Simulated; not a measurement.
# MnPt3: the effect of functional

Crystal: MnPt3.

```
CELL_PARAMETERS angstrom
3.97649 0.00000 0.00000
0.00000 3.97649 0.00000
0.00000 0.00000 3.97649
ATOMIC_POSITIONS crystal
Pt 0.50000 0.50000 0.00000
Pt 0.50000 0.00000 0.50000
Pt 0.00000 0.50000 0.50000
Mn 0.00000 0.00000 0.00000
```

The cell isn't the ideal one: volume scaled by 1.06.

Alike in all runs:

| Item | Value |
| --- | --- |
| Program | unnamed code |
| Task | single point |
| Potentials or basis | built-in PAW |
| k mesh | 7 × 7 × 7 |
| Occupations | fermi-dirac, width 0.05 eV |
| Spin | collinear spin, ferromagnetic start |
| Starting moments | [0.0, 0.0, 0.0, 4.0] μB |

```tsv
functional	cutoff	pressure (GPa)	moment (μB)
LDA	420 eV (not typed: the program's choice for these potentials)	?	?
PBEsol	420 eV (not typed: the program's choice for these potentials)	-16.2	4.22
r2SCAN	500 eV (not typed: the program's choice for these potentials)	-10.4	4.50
```

What does the run with functional LDA give?

Pressure -21.4 GPa; moment 4.18 μB.

Caveats: the PAW data sets come from PBE, with cores solved anew for the run's functional, which leaves a small shift of forces and pressure; the magnetic or orbital state may not be the lowest (some runs).

Runs at the PBE level aren't shown here.

Wall-clock times with 4 atoms in the input: LDA single point, 6.5 s; PBEsol single point, 9.5 s; r2SCAN single point, 20 s. They ran on one thread of Intel Xeon at 2.3 GHz. The times give a sense of scale, and aren't a controlled comparison. The hosts were shared, and the program was a development build.
